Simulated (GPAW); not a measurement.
# KBr (Pm-3m) in GPAW: a series of runs

Aim: see how the results for KBr move with the level of theory and the settings. Levels: PBE+D3M(BJ), BP86+D3(BJ). Tasks: relaxation of cell and atoms, single point.

Everything below comes from runs of GPAW 26.7.0. Logs are shortened: lines on timing, memory, paths and dates and some standing lists are left out, and cuts for length are marked. The log counts tension as positive stress, the text compression.

**1. Starting point**

It takes space group Pm-3m (No. 221, cubic). Conventional cell: a = 4.043 Å, b = 4.043 Å, c = 4.043 Å, α = 90.00°, β = 90.00°, γ = 90.00°. Br (site symmetry m-3m) has 8 K at 3.50 Å as nearest neighbours. K (site symmetry m-3m) has 8 Br at 3.50 Å as nearest neighbours.

Measurements of this composition are mostly on another form, of space group No. 225.

**2. Relaxation of cell and atoms, PBE+D3M(BJ), collinear spin, ferromagnetic start**

The input, run.py:

```python
from ase.calculators.mixing import SumCalculator
from ase.filters import FrechetCellFilter
from ase.io import read, write
from ase.optimize import BFGS
from dftd3.ase import DFTD3
from gpaw import GPAW, PW, setup_paths

setup_paths.insert(0, '.')

atoms = read('KBr.xyz')
atoms.set_initial_magnetic_moments([0.5, 0.0])

calc = GPAW(mode=PW(600),
            xc='PBE',
            kpts={'size': (6, 6, 6), 'gamma': True},
            occupations={'name': 'fermi-dirac', 'width': 0.05},
            nbands=16,
            convergence={'density': 1e-06, 'energy': 1e-06, 'eigenstates': 1e-10},
            maxiter=150,
            txt='gpaw.txt')
atoms.calc = SumCalculator([calc, DFTD3(method='pbe', damping='d3bjm')])
opt = BFGS(FrechetCellFilter(atoms), trajectory='relax.traj', logfile='-')
done = opt.run(fmax=0.01, steps=60)
calc.write('gs.gpw')
write('result.traj', atoms)
print('Converged:', done)
print('Cell:', atoms.cell.cellpar().round(4))
print('Volume:', round(atoms.get_volume(), 4))
print(atoms.get_scaled_positions().round(5))
```

The input, KBr.xyz:

```xyz
2
Lattice="4.0434990000 0.0000000000 0.0000000000 0.0000000000 4.0434990000 0.0000000000 0.0000000000 0.0000000000 4.0434990000" Properties=species:S:1:pos:R:3 pbc="T T T"
Br     2.0217495000      2.0217495000      2.0217495000
K      0.0000000000      0.0000000000      0.0000000000
```

Potentials or basis: PAW data sets generated in the run's folder for this functional, pw.

Run with:

```console
$ gpaw-setup -f PBE Br K
$ OMP_NUM_THREADS=1 python run.py
```

gpaw.txt:

```text
__  _  _
 | _ |_)|_||  |
 |__||  | ||/\| - 26.7.0

Input parameters:
  mode=PW(ecut=600.0),
  convergence={'density': 1e-06, 'energy': 1e-06, 'eigenstates': 1e-10},
  kpts=MonkhorstPack(size=(6, 6, 6), gamma=True),
  maxiter=150,
  nbands=16,
  occupations=Occupations(name='fermi-dirac', width=0.05),
  xc=XC(name='PBE')

Diagonalizing LCAO Hamiltonian
Converting LCAO to pw mode
   .---------.
  /|         |
 * |         |
 | |         |
 | |   Br    |
 | .---------.
 |/         /
 K---------*

Atoms  # Å, Bohr magnetons
|   | symbol |        x |        y |        z |    initial magnetic moments |
|---|--------|----------|----------|----------|-----------------------------|
| 0 |     Br | 2.021749 | 2.021749 | 2.021749 | ( 0.0000,  0.0000,  0.5000) |
| 1 |      K | 0.000000 | 0.000000 | 0.000000 | ( 0.0000,  0.0000,  0.0000) |

Unit cell  # Å
| periodic |        x |        y |        z |  lengths |    angles |
|----------|----------|----------|----------|----------|-----------|
|      yes | 4.043499 | 0.000000 | 0.000000 | 4.043499 | 90.000000 |
|      yes | 0.000000 | 4.043499 | 0.000000 | 4.043499 | 90.000000 |
|      yes | 0.000000 | 0.000000 | 4.043499 | 4.043499 | 90.000000 |

Number of symmetries: 48
Symmetry operations  # r_c * U_cc + t_c -> r_c
|    | kind |            matrix            |
|----|------|------------------------------|
|  0 |  E   |  1, 0, 0,  0, 1, 0,  0, 0, 1 |
|  1 |  σ   |  1, 0, 0,  0, 1, 0,  0, 0,-1 |
|  2 |  σ   |  1, 0, 0,  0, 0, 1,  0, 1, 0 |
|  3 |  C4  |  1, 0, 0,  0, 0, 1,  0,-1, 0 |
|  4 |  C4  |  1, 0, 0,  0, 0,-1,  0, 1, 0 |
|  5 |  σ   |  1, 0, 0,  0, 0,-1,  0,-1, 0 |
|  6 |  σ   |  1, 0, 0,  0,-1, 0,  0, 0, 1 |
|  7 |  C2  |  1, 0, 0,  0,-1, 0,  0, 0,-1 |
|  8 |  σ   |  0, 1, 0,  1, 0, 0,  0, 0, 1 |
[... 226 lines left out ...]
Gap: 3.870 eV
Transition (v -> c):
  (s=1, k=16, n=7, [0.50, 0.50, 0.00]) -> (s=0, k=0, n=8, [0.00, 0.00, 0.00])
Direct/indirect transitions are different
Direct gap: 4.131 eV
Transition at: (s=1->0, k=0, n=7, [0.00, 0.00, 0.00])

Stress tensor  # eV/Ang^3
|        x |        y |        z |
|----------|----------|----------|
| 0.000420 | 0.000000 | 0.000000 |
| 0.000000 | 0.000420 | 0.000000 |
| 0.000000 | 0.000000 | 0.000420 |

Forces  # eV/Ang
|       x |       y |       z |
|---------|---------|---------|
| 0.00000 | 0.00000 | 0.00000 |  # Br   0
| 0.00000 | 0.00000 | 0.00000 |  # K    1

Interpolating wave functions to new cell

              Br
[... 470 lines left out ...]
SCF iterations
|iter     | |      energy | eigst |  dens |  magmom |
[... 23 lines left out ...]
  Spinorbit:         0.000000
  ----------------------------
  Free energy:      -5.794758
  Extrapolated:     -5.794758
[... 32 lines left out ...]
Gap: 5.102 eV
Transition (v -> c):
  (s=1, k=16, n=7, [0.50, 0.50, 0.00]) -> (s=0, k=16, n=8, [0.50, 0.50, 0.00])
No difference between direct/indirect transitions

Stress tensor  # eV/Ang^3
|         x |         y |         z |
|-----------|-----------|-----------|
| -0.067105 |  0.000000 |  0.000000 |
|  0.000000 | -0.067105 |  0.000000 |
|  0.000000 |  0.000000 | -0.067105 |
[... 11 lines left out ...]
       K

Atoms  # Å, Bohr magnetons
|   | symbol |         x |        y |        z |    initial magnetic moments |
|---|--------|-----------|----------|----------|-----------------------------|
| 0 |     Br |  1.842335 | 1.842335 | 1.842335 | ( 0.0000,  0.0000,  0.0000) |
| 1 |      K | -0.000000 | 0.000000 | 0.000000 | ( 0.0000,  0.0000, -0.0000) |

Unit cell  # Å
| periodic |         x |         y |         z |  lengths |    angles |
|----------|-----------|-----------|-----------|----------|-----------|
|      yes |  3.684670 | -0.000000 | -0.000000 | 3.684670 | 90.000000 |
|      yes | -0.000000 |  3.684670 |  0.000000 | 3.684670 | 90.000000 |
|      yes | -0.000000 |  0.000000 |  3.684670 | 3.684670 | 90.000000 |
[... 245 lines left out ...]
Stress tensor  # eV/Ang^3
|         x |         y |         z |
|-----------|-----------|-----------|
| -0.052138 |  0.000000 |  0.000000 |
|  0.000000 | -0.052138 |  0.000000 |
|  0.000000 |  0.000000 | -0.052138 |

Forces  # eV/Ang
|       x |        y |        z |
|---------|----------|----------|
| 0.00000 | -0.00000 |  0.00000 |  # Br   0
| 0.00000 | -0.00000 | -0.00000 |  # K    1

Interpolating wave functions to new cell

             Br

       K

Atoms  # Å, Bohr magnetons
|   | symbol |         x |         y |        z |    initial magnetic moments |
|---|--------|-----------|-----------|----------|-----------------------------|
| 0 |     Br |  1.833739 |  1.833739 | 1.833739 | ( 0.0000,  0.0000,  0.0000) |
| 1 |      K | -0.000000 | -0.000000 | 0.000000 | ( 0.0000,  0.0000, -0.0000) |

Unit cell  # Å
| periodic |         x |        y |        z |  lengths |    angles |
|----------|-----------|----------|----------|----------|-----------|
|      yes |  3.667477 | 0.000000 | 0.000000 | 3.667477 | 90.000000 |
|      yes | -0.000000 | 3.667477 | 0.000000 | 3.667477 | 90.000000 |
|      yes | -0.000000 | 0.000000 | 3.667477 | 3.667477 | 90.000000 |

Number of symmetries: 48
Symmetry operations  # r_c * U_cc + t_c -> r_c
|    | kind |            matrix            |
|----|------|------------------------------|
|  0 |  E   |  1, 0, 0,  0, 1, 0,  0, 0, 1 |
|  1 |  σ   |  1, 0, 0,  0, 1, 0,  0, 0,-1 |
|  2 |  σ   |  1, 0, 0,  0, 0, 1,  0, 1, 0 |
|  3 |  C4  |  1, 0, 0,  0, 0, 1,  0,-1, 0 |
|  4 |  C4  |  1, 0, 0,  0, 0,-1,  0, 1, 0 |
|  5 |  σ   |  1, 0, 0,  0, 0,-1,  0,-1, 0 |
|  6 |  σ   |  1, 0, 0,  0,-1, 0,  0, 0, 1 |
|  7 |  C2  |  1, 0, 0,  0,-1, 0,  0, 0,-1 |
|  8 |  σ   |  0, 1, 0,  1, 0, 0,  0, 0, 1 |
[... 165 lines left out ...]
SCF iterations
|iter     | |      energy | eigst |  dens |  magmom |
|---------|-|-------------|-------|-------|---------|
|iter:   1| |   -5.900382 | -1.80 |       |  -0.0000|
|iter:   2| |   -5.897630 | -4.40 | -1.85 |  -0.0000|
|iter:   3| |   -5.883785 | -3.13 | -1.89 |  +0.0000|
|iter:   4| |   -5.883796 | -4.62 | -2.87 |  +0.0000|
|iter:   5| |   -5.883847 | -6.23 | -3.26 |  +0.0000|
|iter:   6| |   -5.883848 | -7.69 | -4.10 |  -0.0000|
|iter:   7| |   -5.883848c| -9.65 | -5.02 |  -0.0000|
|iter:   8| |   -5.883848c|-10.75c| -5.46 |  +0.0000|
|iter:   9| |   -5.883848c|-11.73c| -6.66c|  +0.0000|

Converged in 9 steps
Energy contributions relative to reference atoms: (reference = -87284.502207)

Energy contributions:
  Kinetic:          13.812834
  Coulomb:         -10.641444
  Zero:             -0.695320
  External:          0.000000
  Xc:               -8.359917
  Entropy:          -0.000000
  Spinorbit:         0.000000
  ----------------------------
  Free energy:      -5.883848
  Extrapolated:     -5.883848
[... 39 lines left out ...]
Stress tensor  # eV/Ang^3
|         x |         y |         z |
|-----------|-----------|-----------|
| -0.056680 |  0.000000 | -0.000000 |
|  0.000000 | -0.056680 |  0.000000 |
| -0.000000 |  0.000000 | -0.056680 |

Forces  # eV/Ang
|       x |        y |        z |
|---------|----------|----------|
| 0.00000 | -0.00000 | -0.00000 |  # Br   0
| 0.00000 |  0.00000 |  0.00000 |  # K    1

# Writing to gs.gpw (mode='')
```

Run time: 83 s. Hardware: 1 thread of Arm Neoverse V2, shared host; peak memory 0.23 GiB.

What came out:

```
Free energy                            : -7.8033 eV
Relaxed volume                         : 24.66 Å³/atom
Relaxed cell                           : a = 3.667 Å, b = 3.667 Å, c = 3.667 Å, α = 90.00°, β = 90.00°, γ = 90.00°
Space group after relaxing (to 0.05 Å) : Pm-3m (No. 221)
Energy gained by relaxing              : 179.9 meV/atom
Ionic steps                            : 5
Pressure after relaxing                : 0.0 GPa
Band gap on the k mesh                 : 5.04 eV, indirect (least direct gap 5.13 eV)
Net moment                             : 0.00 μB per cell
Dispersion energy per atom             : -0.960 eV
```

Step by step:
```
step  energy change (eV)  largest force (eV/Å)  pressure (GPa)  volume (Å³)
   1              0.0000                0.0000           -5.08        66.11
   2             -0.0459                0.0000           -4.97        64.64
   3             -0.3548                0.0000            1.14        47.89
   4             -0.3587                0.0000           -0.52        50.03
   5             -0.3598                0.0000           -0.02        49.33
```

Final structure:
```yaml
crystal:
  lattice:
    - [3.66748, 0.00000, 0.00000]
    - [0.00000, 3.66748, 0.00000]
    - [0.00000, 0.00000, 3.66748]
  atoms:
    - { symbol: Br, position: [0.50000, 0.50000, 0.50000] }
    - { symbol: K, position: [0.00000, 0.00000, 0.00000] }
```

Caveat: each step starts from the last one's moments, so a moment once lost doesn't come back; the real-space grid changes only in steps as the cell moves; the volume moved by over 15 % at a fixed basis, so the end points are rough.

**3. Single point, BP86+D3(BJ)**

The input, run.py:

```python
from ase.calculators.mixing import SumCalculator
from ase.dft.bandgap import bandgap
from ase.io import write
from ase.spacegroup import crystal
from dftd3.ase import DFTD3
from gpaw import GPAW, setup_paths

setup_paths.insert(0, '.')

# Br 1b
# K 1a
atoms = crystal(['Br', 'K'],
                basis=[[0.5, 0.5, 0.5],
                       [0.0, 0.0, 0.0]],
                spacegroup=221, setting=1,  # Pm-3m
                cellpar=[4.043499, 4.043499, 4.043499, 90.0, 90.0, 90.0],
                primitive_cell=True)

calc = GPAW(mode='fd',
            h=0.14,
            xc='GGA_X_B88+GGA_C_P86',
            kpts={'size': (7, 7, 7), 'gamma': True},
            occupations={'name': 'fermi-dirac', 'width': 0.05},
            nbands=16,
            convergence={'density': 1e-05, 'energy': 1e-05},
            maxiter=150,
            txt='gpaw.txt')
atoms.calc = SumCalculator([calc, DFTD3(method='bp', damping='d3bj')])
energy = atoms.get_potential_energy()
forces = atoms.get_forces()
calc.write('gs.gpw')
write('result.traj', atoms)
print(f'Energy: {energy:.6f} eV')
print('Forces (eV/A):')
print(forces.round(4))
print('Fermi level:', round(calc.get_fermi_level(), 4), 'eV')
print(f'Gap: {bandgap(calc)[0]:.4f} eV, direct: {bandgap(calc, direct=True)[0]:.4f} eV')
```

Potentials or basis: PAW data sets generated in the run's folder for this functional, fd.

Run with:

```console
$ gpaw-setup -f GGA_X_B88+GGA_C_P86 Br K
$ OMP_NUM_THREADS=1 python run.py
```

gpaw.txt:

```text
__  _  _
 | _ |_)|_||  |
 |__||  | ||/\| - 26.7.0

Input parameters:
  mode=FD(),
  convergence={'density': 1e-05, 'energy': 1e-05},
  h=0.14,
  kpts=MonkhorstPack(size=(7, 7, 7), gamma=True),
  maxiter=150,
  nbands=16,
  occupations=Occupations(name='fermi-dirac', width=0.05),
  xc=XC(name='GGA_X_B88+GGA_C_P86')

Diagonalizing LCAO Hamiltonian
Converting LCAO to fd mode
   .---------.
  /|         |
 * |         |
 | |         |
 | |   Br    |
 | .---------.
 |/         /
 K---------*

Atoms  # Å, Bohr magnetons
|   | symbol |        x |        y |        z |    initial magnetic moments |
|---|--------|----------|----------|----------|-----------------------------|
| 0 |     Br | 2.021749 | 2.021749 | 2.021749 | ( 0.0000,  0.0000,  0.0000) |
| 1 |      K | 0.000000 | 0.000000 | 0.000000 | ( 0.0000,  0.0000,  0.0000) |

Unit cell  # Å
| periodic |        x |        y |        z |  lengths |    angles |
|----------|----------|----------|----------|----------|-----------|
|      yes | 4.043499 | 0.000000 | 0.000000 | 4.043499 | 90.000000 |
|      yes | 0.000000 | 4.043499 | 0.000000 | 4.043499 | 90.000000 |
|      yes | 0.000000 | 0.000000 | 4.043499 | 4.043499 | 90.000000 |

Number of symmetries: 48
Symmetry operations  # r_c * U_cc + t_c -> r_c
|    | kind |            matrix            |
|----|------|------------------------------|
|  0 |  E   |  1, 0, 0,  0, 1, 0,  0, 0, 1 |
|  1 |  σ   |  1, 0, 0,  0, 1, 0,  0, 0,-1 |
|  2 |  σ   |  1, 0, 0,  0, 0, 1,  0, 1, 0 |
[... 164 lines left out ...]
interpolation: tri-quintic # 5. degree polynomial

convergence criteria:
- Maximum integral of absolute [dens]ity change: 1e-05 electrons / valence electron
- Maximum [total energy] change in last 3 cyles: 1e-05 eV / valence electron
- Maximum integral of absolute [eigenst]ate change: 4e-08 eV^2 / valence electron
maximum number of iterations: 150

SCF iterations
|iter     | |      energy | eigst |  dens |
|---------|-|-------------|-------|-------|
|iter:   1| |   -6.284961 | +0.41 |       |
|iter:   2| |   -6.263300 | -0.60 | -1.32 |
|iter:   3| |   -6.103231 | -0.82 | -1.36 |
|iter:   4| |   -6.103477 | -1.55 | -1.77 |
|iter:   5| |   -6.104696 | -2.40 | -2.20 |
|iter:   6| |   -6.104769 | -3.23 | -3.14 |
|iter:   7| |   -6.104802c| -3.91 | -3.56 |
|iter:   8| |   -6.104804c| -4.55 | -4.26 |
|iter:   9| |   -6.104804c| -5.17 | -4.67 |
|iter:  10| |   -6.104804c| -5.77 | -5.20c|
|iter:  11| |   -6.104805c| -6.37 | -5.51c|
|iter:  12| |   -6.104805c| -6.96 | -5.97c|
|iter:  13| |   -6.104805c| -7.47c| -6.23c|

Converged in 13 steps
Energy contributions relative to reference atoms: (reference = -87310.425938)

Energy contributions:
  Kinetic:           3.443655
  Coulomb:          -2.843660
  Zero:             -0.655850
  External:          0.000000
  Xc:               -6.048950
  Entropy:          -0.000000
  Spinorbit:         0.000000
  ----------------------------
  Free energy:      -6.104805
  Extrapolated:     -6.104805

dipole moment: (-14.708214, -14.708214, -14.708214)  # |e|*Ang

Fermi level: 2.356
Eigenvalues  # (at kpt = [0.000, 0.000, 0.000])
| band index |      eig [eV] | occ [0-2] |
|------------|---------------|-----------|
|          0 |       -27.831 |     2.000 |
|          1 |       -11.991 |     2.000 |
|          2 |       -11.302 |     2.000 |
|          3 |       -11.302 |     2.000 |
|          4 |       -11.302 |     2.000 |
|          5 |         0.539 |     2.000 |
[... 8 lines left out ...]
|         14 |        15.067 |     0.000 |
|         15 |        15.067 |     0.000 |

Gap: 3.898 eV
Transition (v -> c):
  (s=0, k=16, n=7, [0.43, 0.43, 0.00]) -> (s=0, k=0, n=8, [0.00, 0.00, 0.00])
Direct/indirect transitions are different
Direct gap: 4.134 eV
Transition at: (s=0, k=0, n=7, [0.00, 0.00, 0.00])

Forces  # eV/Ang
|        x |        y |        z |
|----------|----------|----------|
| -0.00000 | -0.00000 | -0.00000 |  # Br   0
|  0.00000 |  0.00000 |  0.00000 |  # K    1

# Writing to gs.gpw (mode='')
```

It took 46 s on 1 thread of Arm Neoverse V2, shared host; peak memory 0.35 GiB.

What came out:

```yaml
Free_energy: -7.2253 eV
Band_gap_on_the_k_mesh: 3.90 eV, indirect (least direct gap 4.13 eV)
Dispersion_energy_per_atom: -0.560 eV
```

Levels at points of the mesh, in eV from the valence-band top:
```tsv
k point	band 6	band 7	band 8	band 9	band 10	band 11
(0.00, 0.00, 0.00)	-0.24	-0.24	-0.24	3.90	5.91	5.91
```

Caveat: the real-space grid adds noise to forces; an odd mesh through Γ misses points on the zone boundary, where band edges often lie.
